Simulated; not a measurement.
## LaSb: the effect of target pressure

LaSb:

```
La Sb
1.0
     0.00000    3.24500    3.24500
     3.24500    0.00000    3.24500
     3.24500    3.24500    0.00000
La Sb
1 1
Cartesian
  0.0000 0.0000 0.0000
  3.2450 3.2450 3.2450
```

Alike in all runs:

```yaml
Program: an electronic-structure code
Task: relaxation of cell and atoms
Functional: PBEsol
Potentials_or_basis: all-electron LAPW, scalar-relativistic
Basis_error_allowed: 0.001 eV/atom
k_mesh: 7 × 7 × 7
Occupations: fermi-dirac, width 0.05 eV
Spin: no spin polarisation
```

Each run relaxes the cell or the atoms first.

**Question.** One run gave: relaxed volume 31.21 Å³/atom. Which target pressure did it use?
A. 10 GPa
B. 30 GPa
C. 5 GPa
D. 20 GPa
E. 0 GPa

**Answer.** C.

| target pressure | relaxed volume (Å³/atom) |
| --- | --- |
| 0 GPa | 33.62 |
| 5 GPa | 31.21 |
| 10 GPa | 29.41 |
| 20 GPa | 26.88 |
| 30 GPa | 25.09 |

Caveats: the volume moved by over 15 % (some runs).

Cost: 5 timed runs behind this (PBEsol cell relaxation; inputs of 2 atoms) needed 8.3 to 17 s of wall time each (median 13 s), on 2 threads of Arm Neoverse V1. The hosts were shared with other jobs. The program was a development build.
